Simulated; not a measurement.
A crystal relaxed with r2SCAN has space group Fm-3m (No. 225) and a = 5.658 Å.

| atom | site | x | y | z |
| --- | --- | --- | --- | --- |
| K | 4a | 0.0000 | 0.0000 | 0.0000 |
| Xx | 4b | 0.5000 | 0.0000 | 0.0000 |

r2SCAN gives a direct gap of 3.88 eV at L. The HSE06 gap is direct at L: 4.50 eV. Meshes: r2SCAN 8×8×8, HSE06 6×6×6. r2SCAN's ε∞ is 2.6 in all directions.

Q: Which element is Xx?
A. Cs
B. Cl
C. Na
D. H

A: D. Xx is H: a 2-atom cell of KH started from a crystallographic database with hydrogen sites as listed. K is surrounded by 6 H at 2.83 Å; H is surrounded by 6 K at 2.83 Å.

(Simulation; spin polarisation is off.)

The meshes of the hybrids are coarse, so their gaps aren't converged to the digits shown.

Run times: 8 timed runs behind this (inputs of 2 atoms) took 1.2 s to 2.5 min of wall time each (median 17 s), on 2 threads (processor not recorded). The program was a development build.
